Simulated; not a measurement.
The system is Eu.

```
Eu
1.0
    -2.30300    2.30300    2.30300
     2.30300   -2.30300    2.30300
     2.30300    2.30300   -2.30300
Eu
1
Cartesian
  0.0000 0.0000 0.0000
```

A run of the program on this cell left the log below. Logs are shortened: lines on timing, memory, paths and dates and some standing lists are left out, and cuts for length are marked.

```text
Warning: RAYON_NUM_THREADS=2 ignored (pool sized by the plan → 2); use --threads N
Engine: dft, aarch64-unknown-linux-gnu
Pseudopotentials: kind: paw
Pseudopotential: Eu, paw, valence charge 17, recommended cutoff 500 eV (meta_gga), Eu.paw
Functional definition: r2SCAN
  parameter k0 = 0.174
  parameter k1 = 0.065
  parameter a1 = 4.9479
  exchange = r2scan_x(k0 = k0, k1 = k1, a1 = a1)
  correlation = r2scan_c
Crystal: 1 atoms, lattice volume = 48.859 Å³
Basis set: ecut = 500 eV, 1253 PW (Γ), exchange–correlation on 120×120×120 points (64 copies of the dense FFT grid, shifted against one another)
Bands: 16, of which v1, the nominal top of the filled ones, is band 9 counted from 1 (8 counted from 0)
Symmetry: 48 space group operations
Space group: Im-3m (ITA 229), of the structure as read, at distance tolerance 3.7e-5 Å
Magnetic group: BNS 229.140 (UNI 1642), of the structure as read, at distance tolerance 3.7e-5 Å
k-points: 29 of 512
Non-local potential: Eu, projectors of the file, l = 0: 3, l = 1: 2, l = 2: 2, l = 3: 3
PAW form: soft (Blöchl's): semilocal exchange-correlation on the pseudo side does not see the compensation charge
PAW frozen core: Eu, regenerated for the run's functional (the file was generated under x = pbe(κ = 0.804, μ = 0.2195149727645171), c = pbe(β = 0.06672455060314922))
PAW one-centre angular grid: Eu, 2702 points (default); XC on 160 Gauss nodes
Initial density: superposition of atomic densities (chi_scale 0.1, normalization cell)
Starting moments: Σ|m| = 7 μB on 1 of 1 site
Initial wavefunctions: pseudopotential atomic-orbital guess
Functional: x = r2scan, c = r2scan; τ floored in thin density (d = 2e-4 eV/Å³)
iter 1 solved again at ethr=3.08e-3 eV; its pass at ethr=3.10e-3 eV (dr2=5.24e-1 eV) is discarded
SCF iter   1: F=—  HF=-8778.911983 eV  |F-HF|=—  |Δ(HF+E_count)|=         —  Δρ=5.33e-2 (↑5.33e-2 ↓2.00e-2)  dr2=5.24e-1  dr2_τ=2.26e-3  dr2_m=5.73e-1  M=7.362 μB ∫|m|=7.362 μB  β_m=1.00  ethr=3.08e-3  ⟨swp⟩=2.0  Hψ=5934  notcnv=0
Mixer restart at iter 1: flushing history
preconditioner: auto → Kerker (q_TF=auto, 2.288 Å⁻¹)  [metal: Δε(μ)=0.034 eV  Ē_g=4.514 eV  σ=0.050 eV  W_gap=0.16  n_scr=12 (ndim 8)  ℏωp=15.9 eV  f_vac=0.000  D(μ)=4.15/eV (n_scr^D=54)]
spin=Collinear: Kerker preconditioning applied to the charge; magnetization (m = ρ↑ − ρ↓) channel mixes plain (no charge-response kernel on spin).
SCF iter   2: F=—  HF=-8779.276933 eV  |F-HF|=—  |Δ(HF+E_count)|=   3.65e-1  Δρ=1.01e-2 (↑1.01e-2 ↓1.01e-2)  dr2=1.47e-1  dr2_τ=9.68e-3  dr2_m=2.82e-3  M=7.471 μB ∫|m|=7.471 μB  β_m=1.00  ethr=3.08e-3  ⟨swp⟩=3.0  Hψ=2319  notcnv=0  defer=57  κ⁻¹=1.0e0(r=1)
SCF iter   3: F=—  HF=-8779.559061 eV  |F-HF|=—  |Δ(HF+E_count)|=   2.82e-1  Δρ=7.72e-3 (↑7.72e-3 ↓6.89e-3)  dr2=8.23e-2  dr2_τ=1.12e-3  dr2_m=9.33e-4  M=7.617 μB ∫|m|=7.617 μB  β_m=1.00  ethr=8.67e-4  ⟨swp⟩=2.9  Hψ=2193  notcnv=0  defer=44  κ⁻¹=2.5e-2(r=2)
[... 222 lines left out ...]
E sigma→0 (E₀):  -8779.329830 eV
Entropy (-TS):   -0.013257 eV (-13.257 meV/atom)
Fermi energy:    17.477398 eV
--- Per-component energies (eV) ---
  E_band       = 88.096393
  E_kinetic    = 364.843751
  E_local      = -1560.425395  (includes V_loc(G=0)·N_el)
  E_nonlocal   = 459.983787
  E_hartree    = 627.444919
  E_xc         = -176.344196
  E_vxc        = -233.827172  (∫ρ·V_xc dr)
  E_paw        = -6400.652966  (= ΣΔE_a)
  E_vpaw       = -211.162366  (= ΣTr[D̂ρ^β])
  E_aug_tail   = 0.000000  (compensation charges beyond the density's cutoff)
  E_vtau       = 13.793973  (kinetic-family band-sum trace: ∫τ·v_τ [+ j·A + Jᵃ·Aᵃ] dr)
  E_ewald      = -2094.453845
  E_core_change = 0.280744  (= ΣΔE_core)
  E_smearing   = -0.013257  (= −TS)
  E_closure    = -0.000000  (closes the sum)
  Σ components = -8779.336459   (vs F -8779.336459, Δ=0.00e0)
--- Forces (eV/Å), atoms counted from 1 ---
  atom   1  Eu    -0.00000000    -0.00000000    -0.00000000
  max |Σ_I F_I| component: 1.13e-32 eV/Å
--- Stress (GPa, compression-positive) ---
       19.995945       0.000000       0.000000
        0.000000      19.995945       0.000000
       -0.000000       0.000000      19.995945
  P = ⅓ Tr σ = 19.9959 GPa (199.959 kbar)
--- Band table (eV; the first three rows and the last of 58) ---
  k-point 0 ↑: bands = ["-25.6614", "-2.5986", "-2.5986", "-2.5986", "12.3230", "16.3662", "16.3662", "16.3662", "16.8495", "16.8495", "16.8495", "16.9442", "19.6298", "19.6298", "19.6298", "22.6753"]
  k-point 1 ↑: bands = ["-25.6069", "-3.0130", "-2.7108", "-2.6062", "13.0561", "16.3194", "16.3774", "16.3853", "16.7733", "16.7838", "16.8233", "16.8888", "19.1909", "19.5075", "20.4803", "22.1144"]
  k-point 2 ↑: bands = ["-25.4724", "-3.9134", "-2.9709", "-2.6252", "14.3948", "16.3473", "16.3866", "16.4527", "16.6127", "16.6954", "16.8005", "16.8849", "18.2945", "19.0715", "22.3339", "22.6652"]
  k-point 28 ↓: bands = ["-21.2199", "-1.4559", "-1.4559", "-1.4559", "15.5494", "15.5494", "22.5604", "22.7516", "22.7516", "22.7516", "23.4419", "23.4419", "23.4419", "28.4733", "28.4733", "28.4733"]
--- Relaxed structure (9 steps of the walk, 9 accepted, 2 SCFs on fresh bases) ---
  F+E_penalty+E_count = -8779.33645859 eV   max|allowed force component| = 0.000e0 eV/Å   (the final SCF, on the basis selected at the relaxed cell)
  cell:  # Å, volume = 23.6291 Å³
    - [-1.8077100495937377, 1.8077100495937377, 1.8077100495937377]
    - [1.8077100495937377, -1.8077100495937377, 1.8077100495937377]
    - [1.8077100495937377, 1.8077100495937377, -1.8077100495937377]
  atoms:
    - { symbol: Eu, position: [0.0, 0.0, 0.0] }
```

**Question.** Write the input and the command behind it.

**Answer.** Relaxation of cell and atoms with r2SCAN, collinear spin, ferromagnetic start. The files as run (others can give the same):

input.yaml
```yaml
crystal:
  lattice:
    - [-2.303, 2.303, 2.303]
    - [2.303, -2.303, 2.303]
    - [2.303, 2.303, -2.303]
  atoms:
    - { symbol: Eu, position: [0.0, 0.0, 0.0], spin: 7.0 }
hamiltonian:
  xc: r2scan
  pseudopotentials: { kind: paw }
magnetization:
  spin_polarized: true
kpoints:
  mp_grid: { grid: [8, 8, 8] }
scf:
  occupations: { method: fermi_dirac, width: 0.05 }
output:
  forces: true
  stress: true
  eigenvalues: true
relax:
  f_tol: 0.01
  max_steps: 40
  cell: { stress_tol: 0.05, p_target: 20.0 }
```

Potentials or basis: built-in PAW.
The run is started by
```sh
$ dft run input.yaml --threads 2 --pin off --max-ram 5632MiB --backend cpu --events-out ev --progress --plain --runs-dir out
```

Caveat: the magnetic or orbital state may not be the lowest; the volume moved by over 15 %; the plane-wave basis is chosen anew once the cell has moved, so the energies of steps on either side of that aren't comparable; spin-orbit coupling is left out, which moves the levels of the heavy elements; the PAW data sets come from PBE, with cores solved anew for the run's functional, which leaves a small shift of forces and pressure.

Timing: the r2SCAN cell relaxation behind this needed 49 s of wall time on 2 threads of Arm Neoverse V1, with a peak memory of 0.47 GiB. The host was shared with other jobs. The program was a development build.
